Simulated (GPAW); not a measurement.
Wanted: an ASE script for a GPAW 26.7.0 run.

| Item | Value |
| --- | --- |
| Task | phonons |
| Functional | PBEsol |
| Dispersion | D3(BJ) |
| Potentials or basis | PAW data sets generated in the run's folder for this functional |
| Cutoff | 510 eV |
| Basis | pw |
| k mesh | 8 × 8 × 8 |
| Occupations | fermi-dirac, width 0.05 eV |
| Spin | no spin polarisation |
| Maxiter | 150 |
| Convergence | density=1e-06 eigenstates=1e-09 |
| Supercell | 1 × 1 × 1 |
| Supercell k mesh | 8 × 8 × 8 |
| Displacement | 0.02 |
| Relaxed first | cell |
| Ecut relax | 600 |

The system is AlAs.

```
CELL_PARAMETERS angstrom
0.00000 2.83040 2.83040
2.83040 0.00000 2.83040
2.83040 2.83040 0.00000
ATOMIC_POSITIONS crystal
As 0.25000 0.25000 0.25000
Al 0.00000 0.00000 0.00000
```

One way to write it, as run:

run.py

```python
import json
import numpy as np
from ase import Atoms
from ase.calculators.mixing import SumCalculator
from ase.constraints import FixSymmetry
from ase.filters import FrechetCellFilter
from ase.io import write
from ase.optimize import BFGS
from ase.spacegroup import crystal
from dftd3.ase import DFTD3
from phonopy import Phonopy
from phonopy.structure.atoms import PhonopyAtoms
from gpaw import GPAW, PW, setup_paths

setup_paths.insert(0, '.')

# As 4c
# Al 4a
atoms = crystal(['As', 'Al'],
                basis=[[0.25, 0.25, 0.25],
                       [0.0, 0.0, 0.0]],
                spacegroup=216, setting=1,  # F-43m
                cellpar=[5.6608, 5.6608, 5.6608, 90.0, 90.0, 90.0],
                primitive_cell=True)

calc = GPAW(mode=PW(600),
            xc='PBEsol',
            kpts={'size': (8, 8, 8), 'gamma': True},
            occupations={'name': 'fermi-dirac', 'width': 0.05},
            nbands=11,
            convergence={'density': 1e-06, 'eigenstates': 1e-09},
            maxiter=150,
            txt='gpaw.txt')
atoms.calc = SumCalculator([calc, DFTD3(method='pbesol', damping='d3bj')])
atoms.set_constraint(FixSymmetry(atoms))
BFGS(FrechetCellFilter(atoms), trajectory='relax.traj', logfile='-').run(fmax=0.005, steps=40)
atoms.set_constraint()
energy = atoms.get_potential_energy()
forces = atoms.get_forces()
stress = atoms.get_stress()
calc.write('gs.gpw')
write('result.traj', atoms)
print('Cell:', atoms.cell.cellpar().round(4))
print(atoms.get_scaled_positions().round(5))

def force_constants(scale):
    unit = PhonopyAtoms(symbols=atoms.get_chemical_symbols(), cell=atoms.cell[:] * scale**(1 / 3),
                        scaled_positions=atoms.get_scaled_positions())
    ph = Phonopy(unit, supercell_matrix=np.diag([1, 1, 1]), primitive_matrix=np.eye(3), symprec=1e-4)
    ph.generate_displacements(distance=0.02)
    forces = []
    for i, sc in enumerate(ph.supercells_with_displacements):
        a = Atoms(sc.symbols, cell=sc.cell, scaled_positions=sc.scaled_positions, pbc=True)
        c = GPAW(mode=PW(510),
                 xc='PBEsol',
                 kpts={'size': (8, 8, 8), 'gamma': True},
                 occupations={'name': 'fermi-dirac', 'width': 0.05},
                 nbands=11,
                 convergence={'density': 1e-06, 'eigenstates': 1e-09},
                 maxiter=150,
                 txt=f'disp-{scale:.3f}-{i:02d}.txt')
        a.calc = SumCalculator([c, DFTD3(method='pbesol', damping='d3bj')])
        f = a.get_forces()
        forces.append(f - f.mean(axis=0))
        print(f'displacement {i}: drift', f.mean(axis=0).round(5), flush=True)
    ph.forces = forces
    ph.produce_force_constants()
    ph.symmetrize_force_constants()
    return ph

qpoints = [[0.0, 0.0, 0.0]]
results = {}
for scale in [1.0]:
    ph = force_constants(scale)
    ph.run_qpoints(qpoints)
    nu = ph.qpoints.frequencies * 33.35641  # THz to cm^-1
    results[f'{scale:.3f}'] = nu.tolist()
    for qp, f in zip(qpoints, nu):
        print(scale, np.round(qp, 4), f.round(2))
json.dump(results, open('phonons.json', 'w'))
```

Potentials or basis: PAW data sets generated in the run's folder for this functional, pw.

Launch:

```bash
$ gpaw-setup -f PBEsol Al As
$ OMP_NUM_THREADS=1 python run.py
```

Results of the run:

```yaml
Relaxed_volume: 22.33 Å³/atom
Relaxed_cell: a = 3.982 Å, b = 3.982 Å, c = 3.982 Å, α = 60.00°, β = 60.00°, γ = 60.00°
Space_group_after_relaxing_to_0.05_Å: F-43m (No. 216)
Pressure_after_relaxing: 0.0 GPa
Band_gap_on_the_k_mesh: 1.29 eV, indirect (least direct gap 2.10 eV)
Highest_phonon_frequency_at_Γ_LO-TO_splitting_left_out: 366 cm⁻¹
Dispersion_energy_per_atom: -0.292 eV
```

Caveat: the cutoff is short for stress and forces, so pressures can be off by a GPa or more; the LO-TO splitting is left out.

Wall time 2.4 min on 1 thread of Intel(R) Xeon(R) Platinum 8259CL CPU @ 2.50GHz (Skylake/Cascade Lake) (shared host), peak memory 0.3 GiB.
